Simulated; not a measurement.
# Te2Pt: frozen-core PAW against all-electron methods

```xyz
3
Lattice="4.0470 0.0000 0.0000 -2.0235 3.5048 0.0000 0.0000 0.0000 5.4784" Properties=species:S:1:pos:R:3 pbc="T T T"
Te    2.0235    1.1683    4.1135
Te    0.0000    2.3365    1.3649
Pt    0.0000    0.0000    0.0000
```

Atoms are numbered in the order listed.

The cell is the one relaxed in the Materials Project (mp-399), not relaxed further here; entries there can be hypothetical.

Spin–orbit coupling is left out, though it moves levels of the heavy atoms by tenths of an eV or more.

All numbers are computed: DFT, r2SCAN, PAW with the program's default frozen-core files, scalar-relativistic; DFT, r2SCAN, all-electron PAW with datasets made for the crystal, scalar-relativistic; DFT, r2SCAN, all-electron LAPW, scalar-relativistic.

For PAW: a Γ-centred 9×9×6 k mesh, Fermi–Dirac smearing of 0.05 eV, cutoff 500 eV, no spin polarisation; the PAW files were made with PBE, and the program remakes their frozen cores for this functional. The crystal-made all-electron datasets (AE datasets) take a cutoff of 260 eV at this cell. LAPW targets a basis error of 1 meV/atom. The runs share mesh, smearing and spin set-up. Plane-wave (PAW) pressures include the program's estimate of the Pulay term.

Stress and pressure are positive in compression.

No spin–orbit coupling: at heavy atoms the gradients can be off by tens of per cent for that reason.

In a metal, gradients converge slowly with the k mesh: the values move by tens of per cent from one mesh to another, at times in sign, so only the comparison on one mesh counts.

Levels count from the Fermi level.

```csv
quantity,PAW,AE datasets,LAPW
pressure (GPa),0.13,0.13,0.13
stress xx (GPa),0.17,0.17,0.16
stress zz (GPa),0.06,0.06,0.06
highest filled level at A (eV),-1.106,-1.109,-1.109
lowest empty level at A (eV),2.143,2.145,2.145
highest filled level at L (eV),-1.014,-1.017,-1.017
lowest empty level at L (eV),0.688,0.688,0.688
highest filled level at Γ (eV),-0.605,-0.608,-0.608
lowest empty level at Γ (eV),1.139,1.137,1.137
field gradient Vzz at Te1 (10²¹ V/m²),?,-3.22,–
field gradient Vzz at Pt3 (10²¹ V/m²),?,?,–
```

Q: Fill in "AE datasets" for the row "field gradient Vzz at Pt3 (10²¹ V/m²)".

A: 8.23.

Q: Fill in "PAW" for the row "field gradient Vzz at Pt3 (10²¹ V/m²)".

A: 7.97.

Q: Give the missing entry: row "field gradient Vzz at Te1 (10²¹ V/m²)", column "PAW".

A: -3.30.

Timing: 3 timed runs behind this (inputs of 3 atoms) needed 59 s to 2.3 min of wall time each, on one thread (processor not recorded). Launch command: `dft run input.yaml --threads 1 --pin off --max-ram 3072MiB --backend cpu --events-out ev --progress --plain --runs-dir out`. The program was a development build.
